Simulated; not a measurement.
A plane-wave DFT run (scalar-relativistic PAW potentials unless the input names others): input and command.

```yaml
crystal:
  lattice:
    - [-4.9330325265, -4.2721314856, 0.0]
    - [1.2332581316, -6.4081972285, 0.0]
    - [-1.2332581316, -3.5601095714, 8.5756686354]
  atoms:
    - { symbol: C, position: [0.9019855392, 0.8830151763, 0.7730486692] }
    - { symbol: C, position: [1.0393020891, 0.4532739091, 0.7738286311] }
    - { symbol: C, position: [0.616691923, 0.7343660237, 0.7791439617] }
    - { symbol: C, position: [0.7576196343, 0.3096710528, 0.7760235864] }
    - { symbol: C, position: [0.3427000916, 0.611183441, 0.7437872031] }
    - { symbol: C, position: [0.4782949601, 0.1608734812, 0.7700917494] }
    - { symbol: C, position: [0.1860924299, 0.0244634924, 0.77490866] }
    - { symbol: C, position: [0.5741385733, 0.5466886611, 0.773555524] }
    - { symbol: C, position: [0.711921993, 0.1173135286, 0.7731392579] }
    - { symbol: C, position: [0.290614001, 0.4083356026, 0.744319728] }
    - { symbol: C, position: [0.4265989082, -0.025376936, 0.7749623224] }
    - { symbol: C, position: [0.9930625775, 0.2618811103, 0.7793013659] }
    - { symbol: C, position: [0.1378022286, 0.841546362, 0.7696727124] }
    - { symbol: C, position: [0.8542905741, 0.6887077581, 0.77605445] }
    - { symbol: C, position: [0.8667022407, 0.1618139938, 0.2246628796] }
    - { symbol: C, position: [0.009756313, 0.7332066252, 0.224513647] }
    - { symbol: C, position: [0.5811944082, 1.0189580282, 0.2241717857] }
    - { symbol: C, position: [0.7240480383, 0.5906813636, 0.2239166274] }
    - { symbol: C, position: [0.2957345478, 0.8762607072, 0.2238378405] }
    - { symbol: C, position: [0.4382966676, 0.4475716519, 0.2244304383] }
    - { symbol: C, position: [0.1525434342, 0.3046669757, 0.2244865997] }
    - { symbol: C, position: [0.5338256543, 0.8288207069, 0.2234333422] }
    - { symbol: C, position: [0.6763147008, 0.4000173608, 0.2244068356] }
    - { symbol: C, position: [0.2479209846, 0.6856563917, 0.2243055542] }
    - { symbol: C, position: [0.3906396614, 0.2570789122, 0.2245179547] }
    - { symbol: C, position: [-0.0379869936, 0.5428565799, 0.2243555002] }
    - { symbol: C, position: [0.1050539104, 0.1141546288, 0.2243238471] }
    - { symbol: C, position: [0.819119761, 0.9712939781, 0.2246476486] }
    - { symbol: C, position: [0.3684406302, 0.5601330846, 0.5897244134] }
basis:
  ecutwfc: 420
  xc_grid: 2
kpoints:
  mp_grid: { grid: [4, 4, 4], shift: [0.0, 0.0, 0.0] }
hamiltonian:
  xc: pbe
scf:
  occupations: { method: gaussian, width: 0.1 }
  convergence: { dr2_threshold: 1.0e-08 }
output:
  forces: true
  eigenvalues: true
```

```bash
dft run input.yaml --threads 4 --pin off --max-ram 10240MiB --backend cpu --events-out ev --progress --plain --runs-dir out
```

Abridged log:
```
Basis set: ecut = 420 eV, 6125 PW (Γ), exchange–correlation on 90×90×128 points (8 copies of the dense FFT grid, shifted against one another)
Bands: 87, of which v1, the nominal top of the filled ones, is band 58 counted from 1 (57 counted from 0)
Symmetry: 1 space group operations
k-points: 36 of 64 (time reversal used)
SCF iter   1: F=—  HF=-7271.180210 eV  |F-HF|=—  |Δ(HF+E_count)|=         —  Δρ=1.04e-2  dr2=8.86e-1  ethr=1.77e-3  ⟨swp⟩=11.2  Hψ=19003  notcnv=0  defer=431
SCF iter   2: F=—  HF=-7271.133850 eV  |F-HF|=—  |Δ(HF+E_count)|=   4.64e-2  Δρ=1.20e-2  dr2=1.43e0  ethr=7.64e-4  ⟨swp⟩=3.2  Hψ=5696  notcnv=0  defer=766
SCF iter   3: F=—  HF=-7270.989911 eV  |F-HF|=—  |Δ(HF+E_count)|=   1.44e-1  Δρ=2.49e-3  dr2=3.02e-2  ethr=7.64e-4  ⟨swp⟩=2.1  Hψ=4005  notcnv=0  defer=777
SCF iter   4: F=—  HF=-7270.989087 eV  |F-HF|=—  |Δ(HF+E_count)|=   8.24e-4  Δρ=1.95e-3  dr2=2.82e-2  ethr=2.60e-5  ⟨swp⟩=2.0  Hψ=3983  notcnv=0  defer=93
automatic band count: iteration 4 solves 68 bands in place of 87: the levels show a gap, and the empty bands left out lie too high to hold charge; the band table lists the bands solved (type scf.n_extra_bands for more)
SCF iter   5: F=—  HF=-7270.985512 eV  |F-HF|=—  |Δ(HF+E_count)|=   3.58e-3  Δρ=1.31e-3  dr2=1.21e-2  ethr=2.43e-5  ⟨swp⟩=2.0  Hψ=3678  notcnv=0  defer=93
SCF iter   6: F=—  HF=-7270.982950 eV  |F-HF|=—  |Δ(HF+E_count)|=   2.56e-3  Δρ=5.62e-4  dr2=1.97e-3  ethr=1.04e-5  ⟨swp⟩=2.1  Hψ=2637  notcnv=0  defer=93
SCF iter   7: F=—  HF=-7270.982522 eV  |F-HF|=—  |Δ(HF+E_count)|=   4.28e-4  Δρ=2.67e-4  dr2=4.19e-4  ethr=1.70e-6  ⟨swp⟩=2.2  Hψ=3262  notcnv=0  defer=93
SCF iter   8: F=—  HF=-7270.982440 eV  |F-HF|=—  |Δ(HF+E_count)|=   8.19e-5  Δρ=5.44e-5  dr2=1.45e-5  ethr=3.61e-7  ⟨swp⟩=2.0  Hψ=3647  notcnv=0  defer=93
SCF iter   9: F=—  HF=-7270.982451 eV  |F-HF|=—  |Δ(HF+E_count)|=   1.15e-5  Δρ=2.46e-5  dr2=2.80e-6  ethr=1.25e-8  ⟨swp⟩=2.0  Hψ=4151  notcnv=0  defer=93
SCF iter  10: F=—  HF=-7270.982235 eV  |F-HF|=—  |Δ(HF+E_count)|=   2.16e-4  Δρ=1.08e-5  dr2=3.09e-7  ethr=2.41e-9  ⟨swp⟩=2.0  Hψ=3931  notcnv=0  defer=93
SCF iter  11: F=—  HF=-7270.982235 eV  |F-HF|=—  |Δ(HF+E_count)|=   2.87e-7  Δρ=4.07e-6  dr2=5.47e-8  ethr=2.66e-10  ⟨swp⟩=2.0  Hψ=4225  notcnv=0  defer=93
SCF iter  12: F=-7270.982235 eV  HF=-7270.982235 eV  |F-HF|=1.51e-10  |Δ(HF+E_count)|=   1.21e-8  Δρ=1.64e-6  dr2=8.04e-9  ethr=8.62e-12  ⟨swp⟩=9.6  Hψ=11867  notcnv=0
SCF 1 converged in 12 iterations: F = -7270.982235 eV  dr2 = 8.04e-9
SCF converged after 12 iterations
Free energy (F): -7270.982235 eV
Harris-Foulkes:  -7270.982235 eV  (|F-HF|=1.51e-10)
Internal energy: -7270.970031 eV  (E = F + TS)
E sigma→0 (E₀):  -7270.976133 eV
Entropy (-TS):   -0.012204 eV (-0.421 meV/atom)
Fermi energy:    4.380136 eV
--- Forces (eV/Å), atoms counted from 1 ---
  atom   1  C     -0.00649292    -0.00029517     0.00089213
  atom   2  C     -0.00295226    -0.00007314     0.00057648
  atom   3  C     -0.00380518     0.00718461     0.00026206
  atom   4  C      0.00301043    -0.01010563    -0.00077259
  atom   5  C      0.00704457     0.00017951     0.00315965
  atom   6  C      0.00579252     0.00736299     0.00118893
  atom   7  C      0.00054841     0.00479699    -0.00068272
  atom   8  C     -0.00327065    -0.00407171    -0.00254492
  atom   9  C     -0.00365918    -0.00136850     0.00112449
  atom  10  C      0.00663922     0.00251170    -0.00004695
  atom  11  C      0.00127881     0.00349296     0.00045196
  atom  12  C     -0.00051139    -0.00848177    -0.00153022
  atom  13  C     -0.00253128    -0.00428852    -0.00278837
  atom  14  C     -0.00437778     0.00481656    -0.00240646
  atom  15  C     -0.00313960    -0.00277747    -0.00004865
  atom  16  C     -0.00162226     0.00260943    -0.00053374
  atom  17  C     -0.00013453     0.00159158     0.00055971
  atom  18  C     -0.00240626    -0.00379128     0.00118745
  atom  19  C      0.00197432     0.00008789     0.00072000
  atom  20  C      0.00243521     0.00177491     0.00004598
  atom  21  C      0.00269575     0.00156578    -0.00068758
  atom  22  C     -0.00253411    -0.00345219     0.00191346
  atom  23  C     -0.00221872    -0.00006558     0.00031512
  atom  24  C      0.00111720     0.00292499     0.00085046
  atom  25  C     -0.00145371    -0.00088600    -0.00051611
  atom  26  C      0.00180723    -0.00132848     0.00045310
  atom  27  C      0.00390617    -0.00001738    -0.00067764
  atom  28  C      0.00028117     0.00041827    -0.00039117
  atom  29  C      0.00257413    -0.00031549    -0.00002717
```

Apart from outputs, empty bands and the relaxation, which only the reference makes, the input differs from a reference run on usual settings in scf.convergence.dr2_threshold: not typed → 1e-08. The reference, at the same geometry, ended its own course with largest force 0.011 eV/Å, no gap on the mesh. This run converged in 12 SCF iterations with an energy at zero smearing within 0.01 meV/atom of the reference's, largest force 0.011 eV/Å, no gap on the mesh.

The run took 22 s on 4 threads of Oxide Virtual Turin-like Processor (Zen 5), with other jobs on the host, peak memory 1.3 GiB.